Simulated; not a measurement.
**CaIrSi3 (I4mm): equation of state**

One table from this session's results is given with a row withheld; the runs are named, their logs left out.

Computed with an electronic-structure code (DFT PBE, scalar-relativistic, plane waves, PAW, unless a step's input says otherwise).

These runs use a low cutoff (300 eV) and a coarse mesh on purpose, to show what cheap settings give: their numbers aren't properties of the material.

## The starting structure

Symmetry: I4mm, No. 107, tetragonal system. Conventional cell: a = 4.201 Å, b = 4.201 Å, c = 9.977 Å, α = 90.00°, β = 90.00°, γ = 90.00°. Around Ca (site symmetry 4mm) lie 12 Si at 3.10 to 3.35 Å and 5 Ir at 3.32 to 3.50 Å. Around Si (site symmetry 4mm) lie 1 Ir at 2.36 Å and 4 Si at 2.58 Å and 4 Ca at 3.10 Å. Si (site symmetry 2mm) is surrounded by 2 Ir at 2.38 Å and 2 Si at 2.58 Å and 4 Ca at 3.17 to 3.35 Å. Ir (site symmetry 4mm) is surrounded by 5 Si at 2.36 to 2.38 Å.

Structure file:

```
CELL_PARAMETERS angstrom
-2.10060 2.10060 4.98848
2.10060 -2.10060 4.98848
2.10060 2.10060 -4.98848
ATOMIC_POSITIONS crystal
Ca 0.99803 0.99803 0.00000
Si 0.41010 0.41010 0.00000
Si 0.25944 0.75944 0.50000
Si 0.75944 0.25944 0.50000
Ir 0.64712 0.64712 0.00000
```

An earlier run at PBE left this cell at 17.609 Å³/atom and 0.00 GPa (6×6×6 mesh).

Volume factors to run: 0.980, 1.020, 0.960, 1.040.

The first run:

input.yaml reads:

```yaml
crystal:
  lattice:
    - [-2.0865012267, 2.0865012267, 4.9549955803]
    - [2.0865012267, -2.0865012267, 4.9549955803]
    - [2.0865012267, 2.0865012267, -4.9549955803]
  atoms:
    - { symbol: Ca, position: [0.9980278683, 0.9980278683, 0.0] }
    - { symbol: Si, position: [0.4101044461, 0.4101044461, 0.0] }
    - { symbol: Si, position: [0.2594404171, 0.7594404171, 0.5] }
    - { symbol: Si, position: [0.7594404171, 0.2594404171, 0.5] }
    - { symbol: Ir, position: [0.6471168613, 0.6471168613, 0.0] }
basis:
  ecutwfc: 300
  ecutrho_ratio: 4
kpoints:
  mp_grid: { grid: [6, 6, 6] }
hamiltonian:
  xc: pbe
scf:
  occupations: { method: gaussian, width: 0.05 }
output:
  forces: true
  stress: true
  eigenvalues: true
relax:
  f_tol: 0.01
  max_steps: 40
  cell: { stress_tol: 0.1, fix: [volume] }
```

Command:

```bash
$ dft run input.yaml --threads 2 --pin off --max-ram 5120MiB --backend cpu --events-out ev --progress --plain --runs-dir out
```

Among the steps run: Volume × 0.980; Volume × 1.020; At 0.960 of the relaxed volume; Volume × 1.040.

One table of the session follows, with a row left open; its other results are not shown here.

It belongs to the step «The fit». 

```
volume (Å³/atom)  energy (meV/atom)  pressure (GPa)
          16.905               9.86            4.80
          17.257                  ?               ?
          17.609               0.00            0.00
          17.962               2.20           -2.06
          18.314               8.58           -3.90
```

Estimate the missing values for volume (Å³/atom) = 17.257.

Worked estimate for «energy (meV/atom)». A straight line through the neighbours (16.905, 9.86) and (17.609, 0.00) gives 9.86 + (0.00 − 9.86) × (17.257 − 16.905) / (17.609 − 16.905) = 4.93; a parabola fitted to 3 rows on both sides gives 2.56.

The run gave: energy (meV/atom): 2.52; pressure (GPa): 2.25. In «energy (meV/atom)» the line misses by +2.41 and the parabola by +0.04.

Limits of these values: Warnings in the runs' records: cutoff below recommended.

Cost: 5 of the runs behind this (inputs of 5 atoms) needed 8.8 to 39 s of wall time each (median 13 s), on 2 threads of Arm Neoverse V2. The hosts were shared with other jobs. The program was a development build.
